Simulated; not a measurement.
Runs of the program on NaVS2. Symmetry: R-3m, No. 166, trigonal system. The conventional cell has a = 3.599 Å, b = 3.599 Å, c = 19.383 Å, α = 90.00°, β = 90.00°, γ = 120.00°. Around V (site symmetry -3m) lie 6 S at 2.47 Å. S (site symmetry 3m) has 3 V at 2.47 Å and 3 Na at 2.81 Å as nearest neighbours. Around Na (site symmetry -3m) lie 6 S at 2.81 Å. The cell comes from a database or a generator and needn't be the stable form of this composition.

```tsv
level	U	hubbard projectors	double counting	gap on the mesh (eV)	pressure (GPa)	moment (μB)	largest force (eV/Å)
r2SCAN+U	V d U = 6 eV	ortho-atomic (the default)	fll (the default)	2.24	5.0	2.00	0.43
r2SCAN+U	V d U = 5 eV	ortho-atomic (the default)	fll (the default)	2.26	4.3	2.00	0.35
r2SCAN+U	V d U = 2 eV	ortho-atomic (the default)	fll (the default)	(b)	2.0	2.00	0.11
r2SCAN	-	-	-	0.23	0.0	2.00	0.03
r2SCAN+U	V d U = 4 eV	ortho-atomic (the default)	fll (the default)	2.05	3.5	2.00	0.27
r2SCAN+U	V d U = 1 eV	ortho-atomic (the default)	fll (the default)	(a)	1.1	2.00	(c)
r2SCAN+U	V d U = 3 eV	ortho-atomic (the default)	fll (the default)	1.75	2.8	2.00	0.19
r2SCAN+U	V d U = 8 eV	ortho-atomic (the default)	fll (the default)	none	11.1	2.30	1.54
```

Alike in all rows: task band structure; potentials or basis built-in PAW; spin collinear, ferromagnetic start; cell as given; k mesh 9 × 9 × 9; cutoff (eV) 500; smearing fermi-dirac 0.05 eV.

Problem. Fill in the values left out.

Solution. (a) 0.92; (b) 1.40; (c) 0.04.

Caveats: the magnetic or orbital state may not be the lowest; the PAW data sets come from PBE, with cores solved anew for the run's functional, which leaves a small shift of forces and pressure; forces of over 1 eV/Å show positions far from the minimum, so gaps and moduli don't describe the material at rest (some runs).

A k mesh can miss the band edges.

A gap of «none» marks a metal or a gap under the smearing width.

Wall time of the runs with 4 atoms in the input: r2SCAN band structure, 48 s; r2SCAN+U band structure (7 runs), 2.7 to 4.1 min each. They ran on 2 threads of Arm Neoverse V2. Launch command: `dft run input.yaml --threads 2 --pin off --max-ram 5632MiB --backend cpu --events-out ev --progress --plain --runs-dir out`. The times give a sense of scale, and aren't a controlled comparison. The hosts were shared with other jobs. The program was a development build.
